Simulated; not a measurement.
Crystal: TiNCl.

```
Ti Cl N
1.0
     3.25800    0.00000    0.00000
     0.00000    3.93700    0.00000
     0.00000    0.00000    7.80300
Ti Cl N
2 2 2
Direct
  0.50000 0.00000 0.90000
  0.00000 0.50000 0.10000
  0.00000 0.00000 0.67000
  0.50000 0.50000 0.33000
  0.00000 0.00000 0.05000
  0.50000 0.50000 0.95000
```

Base run:

| Quantity | Value |
| --- | --- |
| Program | unnamed code |
| Functional | LDA |
| Potentials or basis | built-in PAW |
| Cutoff | 420 eV |
| Density cutoff | 1680 eV |
| k mesh | 8 × 6 × 4 |
| Occupations | fixed |
| Spin | no spin polarisation |

Its results: band gap on the k mesh 0.53 eV, direct; pressure -5.1 GPa; largest force 0.805 eV/Å.

Q: The run is repeated on the same cell with these changes: functional from LDA to r2SCAN; cutoff from 420 eV to 500 eV; density cutoff from 1680 eV to 2000 eV; level from lda to r2scan. What comes out?

A: Band gap on the k mesh 0.89 eV, direct; pressure 0.5 GPa; largest force 0.558 eV/Å.

Caveats: the PAW data sets come from PBE, with cores solved anew for the run's functional, which leaves a small shift of forces and pressure.

Not every run made on this cell is shown here.

Wall time of the runs with 6 atoms in the input: LDA band structure, 3.9 s; r2SCAN band structure, 8.7 s. They ran on 2 threads of AMD EPYC 7R13 (Zen 3). This isn't a like-for-like benchmark. The hosts were shared, so the times are rough. The program was a development build.
